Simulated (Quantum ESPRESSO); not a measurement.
# CuF2 (P4/mmm) in Quantum ESPRESSO: single point with PBEsol

Aim: the single point of CuF2 with PBEsol.

Program: Quantum ESPRESSO 7.5. These are calculated values, not measurements. Logs are shortened: lines on timing, memory, paths and dates and some standing lists are left out, and cuts for length are marked.

## 1. The structure

Symmetry: P4/mmm, No. 123, tetragonal system. The conventional cell has a = 3.747 Å, b = 3.747 Å, c = 3.607 Å, α = 90.00°, β = 90.00°, γ = 90.00°. Cu (site symmetry 4/mmm) is surrounded by 4 F at 1.87 Å. F (site symmetry mmm) is surrounded by 2 Cu at 1.87 Å.

The cell comes from a database or a generator and needn't be the stable form of this composition.

## 2. Single point, PBEsol

run.py reads:

```python
import numpy as np
from ase.calculators.espresso import Espresso, EspressoProfile
from ase.io import read

atoms = read('CuF2.xyz')

input_data = {
    'control': {'calculation': 'scf', 'prefix': 'pwscf', 'outdir': './tmp', 'tprnfor': True, 'tstress': True, 'disk_io': 'nowf'},
    'system': {'ecutwfc': 56.0, 'ecutrho': 448.0, 'nbnd': 24, 'occupations': 'smearing', 'smearing': 'fd', 'degauss': 0.00367493},
    'electrons': {'conv_thr': 6e-10, 'electron_maxstep': 120, 'mixing_beta': 0.5},
}
pseudopotentials = {'F': 'f_pbesol_v1.4.uspp.F.UPF', 'Cu': 'cu_pbesol_v1.2.uspp.F.UPF'}
profile = EspressoProfile(command='mpirun -n 2 pw.x -nk 2', pseudo_dir='pseudo')
dft = Espresso(profile=profile, input_data=input_data, pseudopotentials=pseudopotentials, kpts=(7, 7, 7), koffset=(0, 0, 0))
atoms.calc = dft

print(f'energy {atoms.get_potential_energy():.8f} eV')
print('forces (eV/A)')
print(np.round(atoms.get_forces(), 6))
print('stress (eV/A^3, Voigt)')
print(np.round(atoms.get_stress(), 8))
print(f'Fermi level {dft.get_fermi_level():.4f} eV')
```

CuF2.xyz reads:

```xyz
3
Lattice="3.7470110000 0.0000000000 0.0000000000 0.0000000000 3.7470110000 0.0000000000 0.0000000000 0.0000000000 3.6073050000" Properties=species:S:1:pos:R:3 pbc="T T T"
Cu     0.0000000000      0.0000000000      0.0000000000
F      0.0000000000      1.8735055000      0.0000000000
F      1.8735055000      0.0000000000      0.0000000000
```

Potentials or basis: GBRV 1.5 PBEsol.

Launch:

```
> OMP_NUM_THREADS=1 python run.py
```

What it wrote:

```text
energy -6809.91907814 eV
forces (eV/A)
[[0. 0. 0.]
 [0. 0. 0.]
 [0. 0. 0.]]
stress (eV/A^3, Voigt)
[ 0.02695527  0.02695527  0.0011578  -0.         -0.         -0.        ]
Fermi level 1.4604 eV
```

espresso.pwi:

```text
&CONTROL
   calculation      = 'scf'
   tstress          = .true.
   tprnfor          = .true.
   outdir           = './tmp'
   prefix           = 'pwscf'
   disk_io          = 'nowf'
   pseudo_dir       = 'pseudo'
/
&SYSTEM
   nbnd             = 24
   ecutwfc          = 56.0
   ecutrho          = 448.0
   occupations      = 'smearing'
   degauss          = 0.00367493
   smearing         = 'fd'
   ntyp             = 2
   nat              = 3
   ibrav            = 0
/
&ELECTRONS
   electron_maxstep = 120
   conv_thr         = 6e-10
   mixing_beta      = 0.5
/
&IONS
/
&CELL
/
&FCP
/
&RISM
/
ATOMIC_SPECIES
Cu 63.546 cu_pbesol_v1.2.uspp.F.UPF
F 18.998403163 f_pbesol_v1.4.uspp.F.UPF

K_POINTS automatic
7 7 7  0 0 0

CELL_PARAMETERS angstrom
3.74701100000000 0.00000000000000 0.00000000000000
0.00000000000000 3.74701100000000 0.00000000000000
0.00000000000000 0.00000000000000 3.60730500000000

ATOMIC_POSITIONS angstrom
Cu 0.0000000000 0.0000000000 0.0000000000  
F 0.0000000000 1.8735055000 0.0000000000  
F 1.8735055000 0.0000000000 0.0000000000
```

espresso.pwo:

```text
This program is part of the open-source Quantum ESPRESSO suite
     for quantum simulation of materials; please cite
         "P. Giannozzi et al., J. Phys.:Condens. Matter 21 395502 (2009);
         "P. Giannozzi et al., J. Phys.:Condens. Matter 29 465901 (2017);
         "P. Giannozzi et al., J. Chem. Phys. 152 154105 (2020);
     in publications or presentations arising from this work. More details at

Warning: card &CELL ignored
Warning: card &FCP ignored
Warning: card &RISM ignored

     Message from routine setup:
[... 7 lines left out ...]
     --------------------
     sticks:   dense  smooth     PW     G-vecs:    dense   smooth      PW
     Sum        1781     885    261                54657    19373    3117

     Using Slab Decomposition

     bravais-lattice index     =            0
     lattice parameter (alat)  =       7.0808  a.u.
     unit-cell volume          =     341.7822 (a.u.)^3
     number of atoms/cell      =            3
     number of atomic types    =            2
     number of electrons       =        33.00
     number of Kohn-Sham states=           24
     kinetic-energy cutoff     =      56.0000  Ry
     charge density cutoff     =     448.0000  Ry
     scf convergence threshold =      6.0E-10
     mixing beta               =       0.5000
     number of iterations used =            8  plain     mixing
     Exchange-correlation= SLA  PW   PSX  PSC
                           (   1   4  10   8   0   0   0)

     celldm(1)=   7.080825  celldm(2)=   0.000000  celldm(3)=   0.000000
     celldm(4)=   0.000000  celldm(5)=   0.000000  celldm(6)=   0.000000

     crystal axes: (cart. coord. in units of alat)
               a(1) = (   1.000000   0.000000   0.000000 )
               a(2) = (   0.000000   1.000000   0.000000 )
               a(3) = (   0.000000   0.000000   0.962715 )

     reciprocal axes: (cart. coord. in units 2 pi/alat)
               b(1) = (  1.000000  0.000000  0.000000 )
               b(2) = (  0.000000  1.000000  0.000000 )
               b(3) = (  0.000000  0.000000  1.038729 )

     PseudoPot. # 1 for Cu read from file:
     cu_pbesol_v1.2.uspp.F.UPF
     Pseudo is Ultrasoft + core correction, Zval = 19.0
     Generated by new atomic code, or converted to UPF format
     Using radial grid of  867 points,  6 beta functions with:
                l(1) =   0
                l(2) =   0
                l(3) =   1
                l(4) =   1
                l(5) =   2
                l(6) =   2
     Q(r) pseudized with  8 coefficients,  rinner =    1.150   1.150   1.150
                                                       1.150   1.150

     PseudoPot. # 2 for F  read from file:
     f_pbesol_v1.4.uspp.F.UPF
     Pseudo is Ultrasoft, Zval =  7.0
     Generated by new atomic code, or converted to UPF format
     Using radial grid of  799 points,  4 beta functions with:
                l(1) =   0
                l(2) =   0
                l(3) =   1
                l(4) =   1
     Q(r) pseudized with  8 coefficients,  rinner =    0.950   0.950   0.950

     atomic species   valence    mass     pseudopotential
     Cu               19.00    63.54600     Cu( 1.00)
     F                 7.00    18.99840     F ( 1.00)

     16 Sym. Ops., with inversion, found

   Cartesian axes

     site n.     atom                  positions (alat units)
         1        Cu     tau(   1) = (   0.0000000   0.0000000   0.0000000  )
         2        F      tau(   2) = (   0.0000000   0.5000000   0.0000000  )
         3        F      tau(   3) = (   0.5000000   0.0000000   0.0000000  )

     number of k points=    40  Fermi-Dirac smearing, width (Ry)=  0.0037
                       cart. coord. in units 2pi/alat
        k(    1) = (   0.0000000   0.0000000   0.0000000), wk =   0.0058309
        k(    2) = (   0.0000000   0.0000000   0.1483898), wk =   0.0116618
        k(    3) = (   0.0000000   0.0000000   0.2967796), wk =   0.0116618
        k(    4) = (   0.0000000   0.0000000   0.4451694), wk =   0.0116618
        k(    5) = (   0.0000000   0.1428571   0.0000000), wk =   0.0233236
        k(    6) = (   0.0000000   0.1428571   0.1483898), wk =   0.0466472
[... 32 lines left out ...]
        k(   39) = (   0.4285714   0.4285714   0.2967796), wk =   0.0466472
        k(   40) = (   0.4285714   0.4285714   0.4451694), wk =   0.0466472

     Dense  grid:    54657 G-vectors     FFT dimensions: (  48,  48,  45)

     Smooth grid:    19373 G-vectors     FFT dimensions: (  36,  36,  36)

     Initial potential from superposition of free atoms

     starting charge      32.0000, renormalised to      33.0000
     Starting wfcs are   21 randomized atomic wfcs +    3 random wfcs

     Self-consistent Calculation

     iteration #  1     ecut=    56.00 Ry     beta= 0.50
     Davidson diagonalization with overlap
     ethr =  1.00E-02,  avg # of iterations =  5.8

     total energy              =    -500.25311053 Ry
     estimated scf accuracy    <       0.57071155 Ry

     iteration #  2     ecut=    56.00 Ry     beta= 0.50
     Davidson diagonalization with overlap
     ethr =  1.73E-03,  avg # of iterations =  3.0

     total energy              =    -500.30464594 Ry
     estimated scf accuracy    <       1.28115351 Ry

     iteration #  3     ecut=    56.00 Ry     beta= 0.50
     Davidson diagonalization with overlap
     ethr =  1.73E-03,  avg # of iterations =  2.0

     total energy              =    -500.51743275 Ry
     estimated scf accuracy    <       0.02659781 Ry

     iteration #  4     ecut=    56.00 Ry     beta= 0.50
     Davidson diagonalization with overlap
     ethr =  8.06E-05,  avg # of iterations =  3.4

     total energy              =    -500.51865620 Ry
     estimated scf accuracy    <       0.00699852 Ry

     iteration #  5     ecut=    56.00 Ry     beta= 0.50
     Davidson diagonalization with overlap
     ethr =  2.12E-05,  avg # of iterations =  2.6

     total energy              =    -500.51962409 Ry
     estimated scf accuracy    <       0.00147423 Ry

     iteration #  6     ecut=    56.00 Ry     beta= 0.50
     Davidson diagonalization with overlap
     ethr =  4.47E-06,  avg # of iterations =  3.4

     total energy              =    -500.51986018 Ry
     estimated scf accuracy    <       0.00000462 Ry

     iteration #  7     ecut=    56.00 Ry     beta= 0.50
     Davidson diagonalization with overlap
     ethr =  1.40E-08,  avg # of iterations =  4.2

     total energy              =    -500.51986396 Ry
     estimated scf accuracy    <       0.00000128 Ry

     iteration #  8     ecut=    56.00 Ry     beta= 0.50
     Davidson diagonalization with overlap
     ethr =  3.89E-09,  avg # of iterations =  2.0

     total energy              =    -500.51986414 Ry
     estimated scf accuracy    <       0.00000024 Ry

     iteration #  9     ecut=    56.00 Ry     beta= 0.50
     Davidson diagonalization with overlap
     ethr =  7.24E-10,  avg # of iterations =  2.0

     total energy              =    -500.51986416 Ry
     estimated scf accuracy    <          6.6E-09 Ry

     iteration # 10     ecut=    56.00 Ry     beta= 0.50
     Davidson diagonalization with overlap
     ethr =  2.01E-11,  avg # of iterations =  3.0

     total energy              =    -500.51986417 Ry
     estimated scf accuracy    <          6.0E-10 Ry

     iteration # 11     ecut=    56.00 Ry     beta= 0.50
     Davidson diagonalization with overlap
     ethr =  1.83E-12,  avg # of iterations =  2.0

     End of self-consistent calculation

          k = 0.0000 0.0000 0.0000 (  2445 PWs)   bands (ev):

  -110.1041 -67.8564 -67.8564 -67.2325 -20.9464 -20.2361  -3.6267  -3.6267
    -1.8481  -0.9983  -0.9099  -0.9099  -0.5715  -0.2535  -0.1743  -0.1743
     0.0163   4.5808  12.2382  14.4648  15.5378  15.5378  16.1959  17.9152

          k = 0.0000 0.0000 0.1484 (  2432 PWs)   bands (ev):

  -110.1041 -67.8564 -67.8564 -67.2326 -20.9409 -20.2332  -3.6161  -3.6161
    -2.0034  -1.0408  -0.9058  -0.9058  -0.5702  -0.1884  -0.1884  -0.1526
     0.0165   4.8589  12.0572  13.2253  15.6103  15.6103  17.8049  18.2186

          k = 0.0000 0.0000 0.2968 (  2412 PWs)   bands (ev):

  -110.1041 -67.8564 -67.8564 -67.2327 -20.9285 -20.2268  -3.5921  -3.5921
    -2.2986  -1.1347  -0.8965  -0.8965  -0.5673  -0.2205  -0.2205   0.0170
     0.0286   5.6491  10.3438  13.5087  15.8008  15.8008  17.9451  18.9827

          k = 0.0000 0.0000 0.4452 (  2396 PWs)   bands (ev):

  -110.1041 -67.8564 -67.8564 -67.2329 -20.9185 -20.2217  -3.5725  -3.5725
    -2.5023  -1.2086  -0.8889  -0.8889  -0.5649  -0.2466  -0.2466   0.0175
     0.1483   6.8686   8.4722  14.5855  15.9967  15.9967  16.2682  19.1986

          k = 0.0000 0.1429 0.0000 (  2421 PWs)   bands (ev):

  -110.1041 -67.8565 -67.8564 -67.2325 -20.8985 -20.2553  -3.9720  -3.5843
    -1.8979  -1.3698  -1.1753  -1.1459  -0.2338  -0.1731  -0.1235   0.1085
     0.3834   4.9771  11.9669  14.3484  15.0251  15.5993  16.4789  18.9877

          k = 0.0000 0.1429 0.1484 (  2424 PWs)   bands (ev):

  -110.1041 -67.8565 -67.8564 -67.2326 -20.8931 -20.2523  -3.9621  -3.5741
    -2.0375  -1.3658  -1.2252  -1.1380  -0.1873  -0.1434  -0.1216   0.0963
     0.3951   5.2310  12.0190  12.8450  15.4295  15.6881  17.6979  19.2159

          k = 0.0000 0.1429 0.2968 (  2430 PWs)   bands (ev):

  -110.1041 -67.8565 -67.8564 -67.2327 -20.8810 -20.2457  -3.9396  -3.5508
    -2.3095  -1.3569  -1.3299  -1.1228  -0.2191  -0.1178   0.0026   0.0797
     0.4307   5.9556  10.4886  12.8714  15.7576  15.9244  17.6087  19.7311

          k = 0.0000 0.1429 0.4452 (  2423 PWs)   bands (ev):

  -110.1041 -67.8565 -67.8564 -67.2329 -20.8713 -20.2404  -3.9212  -3.5318
    -2.5004  -1.4101  -1.3498  -1.1116  -0.2447  -0.1148   0.0260   0.1251
     0.4728   7.0666   8.6937  13.6577  15.2904  16.1765  17.5303  19.0816
[... 163 lines left out ...]
          k = 0.2857 0.4286 0.4452 (  2405 PWs)   bands (ev):

  -110.1041 -67.8571 -67.8568 -67.2328 -20.4973 -20.3836  -5.2303  -4.3765
    -3.1487  -2.4802  -2.2568  -0.4956   0.4137   0.4814   0.6836   0.7972
     2.4905   7.4874  11.2463  11.8549  14.3693  14.7999  15.8854  16.6371

          k = 0.4286 0.4286 0.0000 (  2392 PWs)   bands (ev):

  -110.1041 -67.8571 -67.8571 -67.2324 -20.4464 -20.4096  -5.5902  -4.6337
    -3.5065  -2.1392  -2.1122  -0.2488  -0.0280   0.7596   0.8331   0.8517
     3.0281   8.7864  11.0336  11.0474  13.0875  13.2521  19.1216  19.2400

          k = 0.4286 0.4286 0.1484 (  2404 PWs)   bands (ev):

  -110.1041 -67.8571 -67.8571 -67.2325 -20.4424 -20.4058  -5.5730  -4.6318
    -3.4922  -2.2059  -2.1753  -0.2463   0.0602   0.7628   0.8234   0.8427
     3.0290   8.5807  11.1565  11.3892  12.8475  13.3166  18.0416  18.8957

          k = 0.4286 0.4286 0.2968 (  2408 PWs)   bands (ev):

  -110.1041 -67.8571 -67.8571 -67.2327 -20.4335 -20.3972  -5.5345  -4.6276
    -3.4596  -2.3514  -2.3133  -0.2409   0.2781   0.7701   0.8012   0.8234
     3.0311   7.9678  11.6051  12.3397  12.5466  13.5306  16.6962  17.2828

          k = 0.4286 0.4286 0.4452 (  2410 PWs)   bands (ev):

  -110.1041 -67.8571 -67.8571 -67.2328 -20.4264 -20.3903  -5.5037  -4.6242
    -3.4331  -2.4640  -2.4206  -0.2366   0.4800   0.7761   0.7804   0.8087
     3.0326   7.4063  12.0589  12.3534  13.6963  14.2231  15.4528  15.5591

     the Fermi energy is     1.4604 ev

!    total energy              =    -500.51986417 Ry
     estimated scf accuracy    <          2.7E-11 Ry
     smearing contrib. (-TS)   =      -0.00059673 Ry
     internal energy E=F+TS    =    -500.51926744 Ry

     The total energy is F=E-TS. E is the sum of the following terms:
     one-electron contribution =    -497.49778241 Ry
     hartree contribution      =     258.58544125 Ry
     xc contribution           =     -56.61469686 Ry
     ewald contribution        =    -204.99222942 Ry

     convergence has been achieved in  11 iterations

     Forces acting on atoms (cartesian axes, Ry/au):

     atom    1 type  1   force =     0.00000000    0.00000000    0.00000000
     atom    2 type  2   force =     0.00000000    0.00000000    0.00000000
     atom    3 type  2   force =     0.00000000    0.00000000    0.00000000

     Total force =     0.000000     Total SCF correction =     0.000000

     Computing stress (Cartesian axis) and pressure

          total   stress  (Ry/bohr**3)                   (kbar)     P=      -29.41
  -0.00029358   0.00000000   0.00000000          -43.19        0.00        0.00
   0.00000000  -0.00029358   0.00000000            0.00      -43.19        0.00
   0.00000000   0.00000000  -0.00001261            0.00        0.00       -1.86

=------------------------------------------------------------------------------=
   JOB DONE.
=------------------------------------------------------------------------------=
```

It took 9.5 s on 2 MPI ranks of AMD EPYC 9R45 (Zen 5), shared host; peak memory 0.36 GiB.

Results:

```
Free energy            : -6809.9197 eV
Pressure               : -2.9 GPa
Band gap on the k mesh : none (metal or under the smearing width)
```

Levels at points of the mesh, in eV from the Fermi level:
| k point | band 14 | band 15 | band 16 | band 17 | band 18 | band 19 | band 20 | band 21 |
| --- | --- | --- | --- | --- | --- | --- | --- | --- |
| (0.00, 0.00, 0.00) | -1.71 | -1.63 | -1.63 | -1.44 | 3.12 | 10.78 | 13.00 | 14.08 |

Caveat: an odd number of electrons without spin polarisation forces a metal; a magnetic or distorted state may lie lower; the run has no spin polarisation; semilocal functionals often make such compounds metallic where correlation or magnetic order opens a gap, which also shifts bond lengths. With open d or f shells a metallic result of PBEsol can be an artefact of self-interaction; +U or a hybrid may open a gap.

## 3. The reference run

An earlier run on the cell as given: functional PBEsol; potentials or basis GBRV 1.5 PBEsol; cutoff 762 eV; density cutoff 6095 eV; k mesh 7 × 7 × 7; occupations fermi-dirac, width 0.05 eV; no spin polarisation.

* Pressure: -3.0 GPa
* Band gap on the k mesh: none (metal or under the smearing width)
